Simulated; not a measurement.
A run on Hf₂S that went wrong

Someone meant to compute Hf₂S with PBE, plane waves and PAW and wrote this input.

```yaml
crystal:
  lattice:
    - [3.3742737662, 0.0, 0.0]
    - [-1.6871368831, 2.9222068008, 0.0]
    - [0.0, 0.0, 11.71740703]
  atoms:
    - { symbol: Hf, position: [0.6666666667, 0.3333333333, 0.89981164] }
    - { symbol: Hf, position: [0.3333333333, 0.6666666667, 0.39981164] }
    - { symbol: Hf, position: [0.6666666667, 0.3333333333, 0.60018836] }
    - { symbol: Hf, position: [0.3333333333, 0.6666666667, 0.10018836] }
    - { symbol: S, position: [0.0, 0.0, 0.75] }
    - { symbol: S, position: [0.0, 0.0, 0.25] }
basis:
  ecutwfc: 420
kpoints:
  mp_grid: { grid: [12, 12, 4] }
hamiltonian:
  xc: pbe
scf:
  occupations: { method: gaussian, width: 0.1 }
  max_iter: 1
output:
  forces: true
  stress: true
  eigenvalues: true
```

Command:

```bash
dft run input.yaml --threads 1 --pin off --max-ram 2560MiB --backend cpu --events-out ev --progress --plain --runs-dir out
```

The program printed (HF is the Harris–Foulkes energy, dr2 the density residual in eV):

```text
Pseudopotential: Hf, paw, valence charge 26, recommended cutoff 420 eV (normal)
Pseudopotential: S, paw, valence charge 6, recommended cutoff 420 eV (normal)
Crystal: 6 atoms, lattice volume = 115.537 Å³
Basis set: ecut = 420 eV, 2271 PW (Γ), exchange–correlation on 48×48×160 points (8 copies of the dense FFT grid, shifted against one another)
Bands: 70, of which v1, the nominal top of the filled ones, is band 58 counted from 1 (57 counted from 0)
Symmetry: 24 space group operations
Space group: P63/mmc (ITA 194), of the structure as read, at distance tolerance 4.9e-5 Å
k-points: 57 of 576
Initial density: superposition of atomic densities, corrected by the library's trained network
SCF iter   1: HF=-64695.717543 eV  Δρ=4.98e-3  dr2=3.93e-2
Error: did not converge after 1 iterations: dr2 = 3.93e-2 (threshold 1.00e-7), under the density mixer `msr1`, which `scf.mixing.algorithm: auto` chose by the deck's other keys (type `scf.mixing.algorithm: msr1` to keep it); raise `scf.max_iter`, which need not help a stalled SCF …
```

Problem. What is the cause?
A. Too few SCF iterations allowed
B. A cutoff far under the potentials' need
C. No spin polarisation on a magnet
D. A total moment locked at a wrong value
E. Starting moments far too small

Solution. A. The limit came before the density residual met its threshold. The cure is a higher or no limit.

Fix:

```diff
 scf:
-  max_iter: 1
```

Result of the mended run: no gap, a pressure of 2.19 GPa.

The mended run took 31 s on 1 thread of Intel(R) Xeon(R) Platinum 8259CL CPU @ 2.50GHz (Skylake/Cascade Lake), with other jobs on the host, peak memory 0.63 GiB.